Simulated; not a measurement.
# RhH: strain energy, fitted

RhH, Fm-3m, a = 3.990 Å. The structure is a Materials Project entry; whether it is the stable form wasn't checked. The program: PBEsol, PAW, 420 eV, Γ-centred 14×14×10 mesh on 4 atoms, Gaussian smearing 0.10 eV; no spin polarisation. Series: equal strain along all axes, cell held, atoms fixed by symmetry; x is the strain in per cent. y is the free energy over the unstrained cell, V0 = 7.938 Å³/atom.

```tsv
x (%)	y (meV/atom)
-4.5	139.35
-3.0	58.41
-1.5	13.79
0.0	0.00
1.5	?
3.0	46.53
4.5	99.14
```

Fit y = c2 x² + c3 x³ to the other rows, turn c2 into a modulus, and predict the missing energy.

Least squares on the rows shown. y = 5.8786 x² − 0.22055 x³. In eV per unit strain² c2 is 58.79; the stiffness is B for this strain (E = 9/2 B V0 ε², shape held): 2 × 58.79 × 160.2 / (9 × 7.938) = 264 GPa. At x = 1.5 the fit asked for gives 12.48 meV/atom. The run gave 12.29 meV/atom, so the fit is 0.19 meV/atom too high, within the rms miss on the fitted rows (0.32 meV/atom).

Run times: 7 of the runs behind this (PBEsol single point; inputs of 4 atoms) needed 7.2 to 7.9 s of wall time each (median 7.5 s), on one thread (processor not recorded). The program was a development build.
